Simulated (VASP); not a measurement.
# Settings for GaSb: relaxation of the atoms

GaSb, P1 (no. 1), 8 atoms in the cell. RPBE, relaxation of the atoms; PAW potentials Sb, Ga_d (PBE set). VASP 6.6.1.

Wanted: energy within 1 meV/atom; two shortest distances of each atom within 0.01 Å.

POSCAR:
```
GaSb
1.0
    6.1180000000      0.0000000000      0.0000000000
    0.0000000000      6.1180000000      0.0000000000
    0.0000000000      0.0000000000      6.1180000000
Sb Ga
4 4
Direct
    0.7573040000      0.7547030000      0.7510120000
    0.2386340000      0.2556520000      0.7523250000
    0.2473100000      0.7519800000      0.2513990000
    0.7567220000      0.2457210000      0.2534610000
   -0.0049490000     -0.0064460000     -0.0081890000
    0.5101720000      0.4958490000     -0.0060420000
    0.4945360000     -0.0075130000      0.4973630000
    0.0002700000      0.5100540000      0.5086710000
```

The series start from Force threshold EDIFFG (eV/Å): -0.02; Electronic threshold EDIFF (eV): 1e-6; Relaxation method: conjugate gradient, POTIM 0.5; Mixing and least electronic steps: default. Each series keeps the choices made before it, and each single choice may use up half of a tolerance.

## Force threshold EDIFFG (eV/Å)

| Force threshold EDIFFG (eV/Å) | Energy less reference (meV/atom) | Two shortest distances of each atom, largest deviation (Å) | Time (s) |
|---|---|---|---|
| -0.1 | 0.5 | 0.004 | 36 |
| -0.05 | 0.4 | 0.004 | 48 |
| -0.02 | 0.0 | 0.001 | 110 |
| -0.01 | 0.0 | 0.000 | 111 |
| -0.003 (reference) | 0.0 | 0.000 | 126 |

Chosen: -0.05, the loosest value from which every tighter one stays within half of the tolerance.

## Electronic threshold EDIFF (eV)

| Electronic threshold EDIFF (eV) | Energy less reference (meV/atom) | Two shortest distances of each atom, largest deviation (Å) | SCF iterations | Time (s) |
|---|---|---|---|---|
| 0.001 | 0.0 | 0.001 | 54 | 61 |
| 0.0001 | 0.1 | 0.001 | 30 | 30 |
| 1e-5 | 0.0 | 0.000 | 39 | 39 |
| 1e-6 | 0.0 | 0.000 | 51 | 48 |
| 1e-7 (reference) | 0.0 | 0.000 | 58 | 52 |

Chosen: 0.001.

The chosen value ran slower here than the next tighter one.

## Relaxation method

| Relaxation method | Energy less reference (meV/atom) | Two shortest distances of each atom, largest deviation (Å) | SCF iterations | Time (s) |
|---|---|---|---|---|
| conjugate gradient, POTIM 0.5 | 0.0 | 0.000 | 54 | 61 |
| conjugate gradient, POTIM 0.2 | 0.1 | 0.001 | 30 | 33 |
| conjugate gradient, POTIM 1.0 | 0.0 | 0.001 | 46 | 52 |
| quasi-Newton, POTIM 0.5 | 0.2 | 0.004 | 19 | 20 |
| quasi-Newton, POTIM 0.3, 10 steps kept | 0.2 | 0.004 | 19 | 19 |
| quasi-Newton, POTIM 0.5, at least 5 electronic steps | 0.1 | 0.001 | 30 | 27 |
| damped dynamics, POTIM 0.2, SMASS 0.4 | -0.2 | 0.001 | 39 | 44 |
| damped dynamics, POTIM 0.4, SMASS 0.8 | -0.1 | 0.002 | 28 | 30 |
| velocity quench, POTIM 0.1 | 0.0 | 0.002 | 29 | 32 |

Chosen: quasi-Newton, POTIM 0.5, which stays within half of the tolerance.

## Mixing and least electronic steps

| Mixing and least electronic steps | Energy less reference (meV/atom) | Two shortest distances of each atom, largest deviation (Å) | SCF iterations | Time (s) |
|---|---|---|---|---|
| default | 0.0 | 0.000 | 19 | 20 |
| MAXMIX 40 | -0.1 | 0.002 | 20 | 20 |
| NELMIN 4 | 0.0 | 0.001 | 22 | 21 |
| NELMIN 4, MAXMIX 40 | -0.1 | 0.003 | 22 | 22 |
| ALGO Fast | 0.1 | 0.002 | 21 | 19 |

Chosen: default; no other choice that stays within half of the tolerance saves 30 % of the time.

## All choices together

| Input | Energy less reference (meV/atom) | Two shortest distances of each atom, largest deviation (Å) | Time (s) |
|---|---|---|---|
| program defaults (naive) | 0.5 | 0.004 | 28 |
| chosen settings | 0.6 | 0.007 | 20 |
| reference settings throughout | 0.0 | 0.000 | 121 |

The tolerance is met.

## The input

INCAR:
```
PREC = Normal
ENCUT = 350
EDIFF = 0.001
ISMEAR = 0
SIGMA = 0.05
LREAL = F
LASPH = T
NELM = 100
ALGO = Normal
LWAVE = F
LCHARG = F
GGA = RP
IBRION = 1
NSW = 150
ISIF = 2
EDIFFG = -0.05
POTIM = 0.5
KPAR = 4
```

KPOINTS:
```
k-points
0
Gamma
  3 3 3
```

Commands:
```
cat potpaw_PBE.64/Sb/POTCAR potpaw_PBE.64/Ga_d/POTCAR > POTCAR
mpirun -np 4 vasp_std > vasp.out
```

The naive input happens to agree within the tolerance here, in 28 s.

Limits: the start was distorted on purpose (atoms moved at random), so the space group given is the start's and not the crystal's.

The chosen input took VASP 6.6.1 20 s on 4 cores (AMD EPYC 7R13 (Zen 3)), a shared host.

## An input that fails: ionic step far too long

VASP's message: internal error in: us.F  at line: 1398 internal ERROR SETYLM_AUG: -37 8 355 19 -38 7 7 If you are not a developer, you should not encounter this problem. Please submit a bug report.

Changes against the starting input:
```
- NELM = 100
- IBRION = 2
- NSW = 150
- POTIM = 0.5
+ NELM = 60
+ IBRION = 3
+ NSW = 30
+ POTIM = 5.0
+ SMASS = 0.4
```
